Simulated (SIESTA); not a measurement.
# VS2 in SIESTA: convergence with real-space mesh cutoff

Aim: find how far real-space mesh cutoff must go before the results for VS2 settle, at PBE. This setting moves, with any that are tied to it; all else stays.

Everything below comes from runs of SIESTA 5.4.2. Logs are shortened: lines on timing, memory, paths and dates and some standing lists are left out, and cuts for length are marked.

## 1. Starting point

The cell holds a slab with vacuum, 6 atoms: a = 3.269 Å, b = 3.269 Å, c = 23.987 Å, α = 90.00°, β = 90.00°, γ = 120.00°.

## 2. With real-space mesh cutoff 100 Ry

Contents of run.py:

```python
from ase import Atoms
from ase.calculators.siesta import Siesta
from ase.units import Ry, GPa

atoms = Atoms(
    ['S', 'V', 'S', 'S', 'V', 'S'],
    cell=[
        [3.2685498831, -0.0, 0.0],
        [-1.6342749416, 2.8306472324, 0.0],
        [0.0, 0.0, 23.9874843585],
    ],
    scaled_positions=[
        [0.0, 0.0, 0.3126630491],
        [0.6666666667, 0.3333333333, 0.3719886165],
        [0.3333333333, 0.6666666667, 0.4313141839],
        [0.6666666667, 0.3333333333, 0.5686858161],
        [0.3333333334, 0.6666666667, 0.6280113835],
        [0.0, 0.0, 0.6873369509],
    ],
    pbc=True,
)

fdf = {
    'SCFMustConverge': False,
    'DM.InitSpin': ['  1   0.000', '  2   2.000', '  3   0.000', '  4   0.000', '  5   2.000', '  6   0.000'],
    'OccupationFunction': 'FD',
    'ElectronicTemperature': '0.05 eV',
    'Slab.DipoleCorrection': 'vacuum',
    'MaxSCFIterations': '200',
    'SCF.Mixer.Method': 'Pulay',
    'SCF.Mixer.Weight': '0.1',
    'SCF.Mixer.History': '10',
    'SCF.DM.Tolerance': '5.0e-05',
    'SCF.H.Tolerance': '1.0e-03 eV',
    'WriteForces': 'true',
    'Charge.Mulliken': 'end',
    'PAO.Basis': ['V.2 5', 'n=3 0 2', '  2.991 0.000', 'n=4 0 2', '  8.463 0.000', 'n=3 1 2', '  3.380 0.000', 'n=4 1 1', '  8.463', 'n=3 2 2', '  5.772 0.000'],
}
calc = Siesta(
    label="VS2",
    command="siesta < PREFIX.fdf > PREFIX.out",
    pseudo_path="pseudos",
    pseudo_qualifier="",
    xc=('GGA', 'PBE'),
    basis_set="DZP",
    mesh_cutoff=100 * Ry,
    energy_shift=0.003 * Ry,
    kpts=[5, 5, 1],
    spin="collinear",
    fdf_arguments=fdf,
)
atoms.calc = calc

print(f"energy = {atoms.get_potential_energy():.6f} eV")
free = atoms.get_potential_energy(force_consistent=True)
print(f"free energy = {free:.6f} eV")
print("forces (eV/A):")
print(atoms.get_forces(apply_constraint=False).round(6))
print("stress (GPa, Voigt order, tension positive):", (atoms.get_stress() / GPa).round(4))
```

Potentials or basis: PseudoDojo 0.4 standard (PBE files), DZP (energy shift 0.003 Ry; two zetas on semicore shells).

Run with:

```console
$ python run.py
```

The log of the run:

```text
Job completed
energy = -5221.906858 eV
free energy = -5221.936176 eV
forces (eV/A):
[[-3.92400e-03  2.26500e-03 -5.07679e-01]
 [ 8.60000e-05 -5.00000e-05 -2.28560e-01]
 [ 3.78800e-03 -2.18700e-03  4.65959e-01]
 [-3.78800e-03  2.18700e-03 -4.65969e-01]
 [-8.60000e-05  5.00000e-05  2.28554e-01]
 [ 3.92400e-03 -2.26500e-03  5.07695e-01]]
stress (GPa, Voigt order, tension positive): [ 0.7213  0.8884 -2.0933  0.009  -0.0157  0.1447]
```

VS2.fdf:

```text
SystemName	VS2
SystemLabel	VS2

Charge.Mulliken	end
%block DM.InitSpin
  1   0.000
  2   2.000
  3   0.000
  4   0.000
  5   2.000
  6   0.000
%endblock DM.InitSpin
ElectronicTemperature	0.05 eV
MaxSCFIterations	200
OccupationFunction	FD
%block PAO.Basis
V.2 5
n=3 0 2
  2.991 0.000
n=4 0 2
  8.463 0.000
n=3 1 2
  3.380 0.000
n=4 1 1
  8.463
n=3 2 2
  5.772 0.000
%endblock PAO.Basis
SCF.DM.Tolerance	5.0e-05
SCF.H.Tolerance	1.0e-03 eV
SCF.Mixer.History	10
SCF.Mixer.Method	Pulay
SCF.Mixer.Weight	0.1
SCFMustConverge	False
Slab.DipoleCorrection	vacuum
WriteForces	true

Spin	collinear
SpinPolarized	True	# Backwards compatibility.
XC.functional	GGA
XC.authors	PBE

MeshCutoff	1360.5693012183622	eV
PAO.EnergyShift	0.040817079036550866	eV

NumberOfSpecies	2
NumberOfAtoms	6
%block ChemicalSpecieslabel
    1 16 S.1 S.1.psml
    2 23 V.2 V.2.psml
%endblock ChemicalSpecieslabel

%block PAO.BasisSizes
    S.1	DZP
    V.2	DZP
%endblock PAO.BasisSizes

LatticeConstant	1.0 Ang
%block LatticeVectors
    3.2685498831 -0.0 0.0
    -1.6342749416 2.8306472324 0.0
    0.0 0.0 23.9874843585
%endblock LatticeVectors
AtomicCoordinatesFormat	Ang
%block AtomicCoordinatesAndAtomicSpecies
    0.0 0.0 7.499999999767168 1
    1.6342749416967606 0.9435490773723118 8.923071119833805 2
    -1.9676092204149862e-10 1.8870981550276882 10.346142239900443 1
    1.6342749416967606 0.9435490773723118 13.641342118599558 1
    1.3009406547866567e-10 1.8870981550276882 15.064413238666194 2
    0.0 0.0 16.487484358732836 1
%endblock AtomicCoordinatesAndAtomicSpecies
%block DM.InitSpin
%endblock DM.InitSpin

#KPoint grid
%block kgrid_Monkhorst_Pack
     5       0       0  0.0
     0       5       0  0.0
     0       0       1  0.0
%endblock kgrid_Monkhorst_Pack
```

VS2.out:

```text
Version         : 5.4.2

[... 6 lines left out ...]
 NOTE: Please see the manual for full details and compatibility measures.

reinit: Reading from standard input
reinit: Dumping input in INPUT_TMP.50010
************************** Dump of input data file ****************************
SystemName	VS2
SystemLabel	VS2
Charge.Mulliken	end
%block DM.InitSpin
  1   0.000
  2   2.000
  3   0.000
  4   0.000
  5   2.000
  6   0.000
%endblock DM.InitSpin
ElectronicTemperature	0.05 eV
MaxSCFIterations	200
OccupationFunction	FD
%block PAO.Basis
V.2 5
n=3 0 2
  2.991 0.000
n=4 0 2
  8.463 0.000
n=3 1 2
  3.380 0.000
n=4 1 1
  8.463
n=3 2 2
  5.772 0.000
%endblock PAO.Basis
SCF.DM.Tolerance	5.0e-05
SCF.H.Tolerance	1.0e-03 eV
SCF.Mixer.History	10
SCF.Mixer.Method	Pulay
SCF.Mixer.Weight	0.1
[... 883 lines left out ...]
   2  6.821   0.965   0.022   0.016   0.164   0.973   0.975   0.973   0.033
              0.031   0.033   0.124   0.153   0.124   0.461   0.543   0.466

              0.543   0.459  -0.050  -0.048  -0.040  -0.048  -0.051
   5  6.821   0.965   0.022   0.016   0.164   0.973   0.975   0.973   0.033
              0.031   0.033   0.124   0.153   0.124   0.461   0.543   0.466

              0.543   0.459  -0.050  -0.048  -0.040  -0.048  -0.051

mulliken: Qtot =       25.662

mulliken: Spin DOWN

Species: S.1
Atom  Qatom  Qorb
               3s      3s      3py     3pz     3px     3py     3pz     3px
               3Pdxy   3Pdyz   3Pdz2   3Pdxz   3Pdx2-y2
   1  3.080   0.846   0.047   0.627   0.741   0.626   0.055   0.008   0.055
              0.016   0.013   0.016   0.013   0.016
   3  3.098   0.883   0.027   0.627   0.731   0.627   0.056   0.015   0.056
              0.016   0.014   0.018   0.014   0.016
   4  3.098   0.883   0.027   0.627   0.731   0.627   0.056   0.015   0.056
              0.016   0.014   0.018   0.014   0.016
   6  3.080   0.846   0.047   0.627   0.741   0.626   0.055   0.008   0.055
              0.016   0.013   0.016   0.013   0.016

Species: V.2
Atom  Qatom  Qorb
               3s      3s      4s      4s      3py     3pz     3px     3py
               3pz     3px     4py     4pz     4px     3dxy    3dyz    3dz2
               3dxz    3dx2-y2 3dxy    3dyz    3dz2    3dxz    3dx2-y2
   2  5.991   0.966   0.020   0.014   0.149   0.973   0.974   0.974   0.033
              0.031   0.033   0.118   0.139   0.118   0.309   0.406   0.238

              0.405   0.309  -0.044  -0.050  -0.031  -0.050  -0.044
   5  5.991   0.966   0.020   0.014   0.149   0.973   0.974   0.974   0.033
              0.031   0.033   0.118   0.139   0.118   0.309   0.406   0.238

              0.405   0.309  -0.044  -0.050  -0.031  -0.050  -0.044

mulliken: Qtot =       24.338

Mulliken Atomic Populations:
Atom #   charge [q] valence [e]      Sz [e]  Species
     1    -0.077678    6.077678   -0.082158  S.1
     2     0.188478   12.811522    0.830043  V.2
     3    -0.110799    6.110799   -0.085413  S.1
     4    -0.110801    6.110801   -0.085405  S.1
     5     0.188478   12.811522    0.830015  V.2
     6    -0.077678    6.077678   -0.082150  S.1
 Total    -0.000000                1.324932

siesta: Electric dipole (a.u.)  =    0.000000    0.000000   -0.000010
siesta: Electric dipole (Debye) =    0.000000    0.000000   -0.000026

Job completed
```

Run time: 19 s. Hardware: 1 thread of Arm Neoverse V2, shared host; peak memory 0.18 GiB.

What came out:

- Free energy: -5221.9362 eV
- Largest force: 0.508 eV/Å
- Band gap on the k mesh: none (metal or under the smearing width)
- Net moment: 1.32 μB per cell
- Site moments: S -0.08, -0.09; V +0.83 μB

## 3. With real-space mesh cutoff 150 Ry

Edit run.py of step 2 so:

```diff
@@ -45,3 +45,3 @@
     basis_set="DZP",
-    mesh_cutoff=100 * Ry,
+    mesh_cutoff=150 * Ry,
     energy_shift=0.003 * Ry,
```

Potentials or basis: PseudoDojo 0.4 standard (PBE files), DZP (energy shift 0.003 Ry; two zetas on semicore shells).

Run with:

```console
$ python run.py
```

Wall time 32 s (1 thread of Arm Neoverse V2, shared host); peak memory 0.21 GiB.

Results (log left out):

| Item | Value |
| --- | --- |
| Free energy | -5221.9170 eV |
| Largest force | 0.513 eV/Å |
| Band gap on the k mesh | none (metal or under the smearing width) |
| Net moment | 1.33 μB per cell |
| Site moments | S -0.08; V +0.83 μB |

## 4. With real-space mesh cutoff 200 Ry

Edit run.py of step 3 so:

```diff
@@ -45,3 +45,3 @@
     basis_set="DZP",
-    mesh_cutoff=150 * Ry,
+    mesh_cutoff=200 * Ry,
     energy_shift=0.003 * Ry,
```

Run with:

```console
$ python run.py
```

Wall time 51 s (1 thread of Arm Neoverse V2, shared host); peak memory 0.24 GiB.

It converged, with:

* Free energy: -5221.9188 eV
* Largest force: 0.515 eV/Å
* Band gap on the k mesh: none (metal or under the smearing width)
* Net moment: 1.33 μB per cell
* Site moments: S -0.08; V +0.83 μB

## 5. With real-space mesh cutoff 300 Ry

Edit run.py of step 4 so:

```diff
@@ -45,3 +45,3 @@
     basis_set="DZP",
-    mesh_cutoff=200 * Ry,
+    mesh_cutoff=300 * Ry,
     energy_shift=0.003 * Ry,
```

Run with:

```console
$ python run.py
```

Run time: 57 s. Hardware: 1 thread of Arm Neoverse V2, shared host; peak memory 0.25 GiB.

The run converged. Its results:

```yaml
Free_energy: -5221.9201 eV
Largest_force: 0.515 eV/Å
Band_gap_on_the_k_mesh: none (metal or under the smearing width)
Net_moment: 1.33 μB per cell
Site_moments: S -0.08; V +0.83 μB
```

## 6. With real-space mesh cutoff 400 Ry

Edit run.py of step 5 so:

```diff
@@ -45,3 +45,3 @@
     basis_set="DZP",
-    mesh_cutoff=300 * Ry,
+    mesh_cutoff=400 * Ry,
     energy_shift=0.003 * Ry,
```

Potentials or basis: PseudoDojo 0.4 standard (PBE files), DZP (energy shift 0.003 Ry; two zetas on semicore shells).

Run with:

```console
$ python run.py
```

Run time: 96 s. Hardware: 1 thread of Arm Neoverse V2, shared host; peak memory 0.31 GiB.

It converged, with:

```yaml
Free_energy: -5221.9224 eV
Largest_force: 0.516 eV/Å
Band_gap_on_the_k_mesh: none (metal or under the smearing width)
Net_moment: 1.33 μB per cell
Site_moments: S -0.08; V +0.83 μB
```

## 7. With real-space mesh cutoff 500 Ry

Edit run.py of step 6 so:

```diff
@@ -45,3 +45,3 @@
     basis_set="DZP",
-    mesh_cutoff=400 * Ry,
+    mesh_cutoff=500 * Ry,
     energy_shift=0.003 * Ry,
```

Run with:

```console
$ python run.py
```

Run time: 2.1 min. Hardware: 1 thread of Arm Neoverse V2, shared host; peak memory 0.36 GiB.

The run converged. Its results:

```
Free energy            : -5221.9230 eV
Largest force          : 0.516 eV/Å
Band gap on the k mesh : none (metal or under the smearing width)
Net moment             : 1.33 μB per cell
Site moments           : S -0.08; V +0.83 μB
```

## 8. With real-space mesh cutoff 700 Ry

Edit run.py of step 7 so:

```diff
@@ -45,3 +45,3 @@
     basis_set="DZP",
-    mesh_cutoff=500 * Ry,
+    mesh_cutoff=700 * Ry,
     energy_shift=0.003 * Ry,
```

Run with:

```console
$ python run.py
```

Wall time 2.8 min (1 thread of Arm Neoverse V2, shared host); peak memory 0.49 GiB.

It converged, with:

```yaml
Free_energy: -5221.9234 eV
Largest_force: 0.516 eV/Å
Band_gap_on_the_k_mesh: none (metal or under the smearing width)
Net_moment: 1.33 μB per cell
Site_moments: S -0.08; V +0.83 μB
```

## 9. With real-space mesh cutoff 900 Ry

Edit run.py of step 8 so:

```diff
@@ -45,3 +45,3 @@
     basis_set="DZP",
-    mesh_cutoff=700 * Ry,
+    mesh_cutoff=900 * Ry,
     energy_shift=0.003 * Ry,
```

Potentials or basis: PseudoDojo 0.4 standard (PBE files), DZP (energy shift 0.003 Ry; two zetas on semicore shells).

Run with:

```console
$ python run.py
```

It took 4.2 min on 1 thread of Arm Neoverse V2, shared host; peak memory 0.66 GiB.

It converged, with:

```
Free energy            : -5221.9235 eV
Largest force          : 0.516 eV/Å
Band gap on the k mesh : none (metal or under the smearing width)
Net moment             : 1.33 μB per cell
Site moments           : S -0.08; V +0.83 μB
```

## 10. With real-space mesh cutoff 1200 Ry

Edit run.py of step 9 so:

```diff
@@ -45,3 +45,3 @@
     basis_set="DZP",
-    mesh_cutoff=900 * Ry,
+    mesh_cutoff=1200 * Ry,
     energy_shift=0.003 * Ry,
```

Run with:

```console
$ python run.py
```

It took 6 min on 1 thread of Arm Neoverse V2, shared host; peak memory 0.84 GiB.

It converged, with:

| Property | Result |
| --- | --- |
| Free energy | -5221.9235 eV |
| Largest force | 0.516 eV/Å |
| Band gap on the k mesh | none (metal or under the smearing width) |
| Net moment | 1.33 μB per cell |
| Site moments | S -0.08; V +0.83 μB |

## 11. Result

```
real-space mesh cutoff  energy less the tightest run, at zero smearing (meV/atom)  largest force (eV/Å)  SCF cycles  CPU time (s)  peak memory (GiB)
                100 Ry                                                      -2.09                 0.508          26            19               0.18
                150 Ry                                                       1.10                 0.513          29            32               0.21
                200 Ry                                                       0.80                 0.515          30            51               0.24
                300 Ry                                                       0.58                 0.515          29            57               0.25
                400 Ry                                                       0.19                 0.516          32            96               0.31
                500 Ry                                                       0.10                 0.516          33           130               0.36
                700 Ry                                                       0.02                 0.516          27           170               0.49
                900 Ry                                                       0.00                 0.516          28           250               0.66
               1200 Ry                                                       0.00                 0.516          29           360               0.84
```

Against the tightest run, the energy stays within 1 meV/atom from 200 Ry on; the largest force stays within 0.005 eV/Å from 150 Ry on. Values are those asked for, which the program may round to a finer grid. The tightest run that finished is the yardstick and may itself not be fully converged.

Caveats: all runs use coarse meshes; the basis of atomic orbitals isn't converged, which shifts pressures, moduli and gaps.
